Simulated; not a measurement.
A run of the program is set up as follows.

File input.yaml:

```yaml
crystal:
  lattice:
    - [2.997509, 0.0, 0.0]
    - [0.0, 2.997509, 0.0]
    - [0.0, 0.0, 2.997509]
  atoms:
    - { symbol: Cu, position: [0.5, 0.5, 0.5] }
    - { symbol: Al, position: [0.0, 0.0, 0.0] }
kpoints:
  mp_grid: { grid: [9, 9, 9] }
scf:
  occupations: { method: fermi_dirac, width: 0.05 }
hamiltonian:
  xc: r2scan
  pseudopotentials: { kind: all_electron, lapw: { basis_error: 0.001 } }
output:
  forces: true
  stress: true
relax:
  f_tol: 0.005
  max_steps: 60
  cell: {}
```

Potentials or basis: all-electron LAPW, scalar-relativistic.

Run with:

```console
$ dft run input.yaml --threads 1 --pin off --max-ram 3072MiB --backend cpu --events-out ev --progress --plain --runs-dir out
```

Q: Predict the relaxed cell.

A: a = 2.958 Å, b = 2.958 Å, c = 2.958 Å, α = 90.00°, β = 90.00°, γ = 90.00°.

Q: Predict the space group after relaxing (to 0.05 Å).

A: Pm-3m (No. 221).

Q: Predict the relaxed volume.

A: 12.94 Å³/atom.

Final structure:
```
CELL_PARAMETERS angstrom
2.95782 0.00000 0.00000
0.00000 2.95782 0.00000
0.00000 0.00000 2.95782
ATOMIC_POSITIONS crystal
Cu 0.50000 0.50000 0.50000
Al 0.00000 0.00000 0.00000
```

Run time: the r2SCAN cell relaxation behind this (2 atoms in its input) took 21 s of wall time on one thread of Arm Neoverse V2, with a peak memory of 0.34 GiB. The host was shared, and the program was a development build.
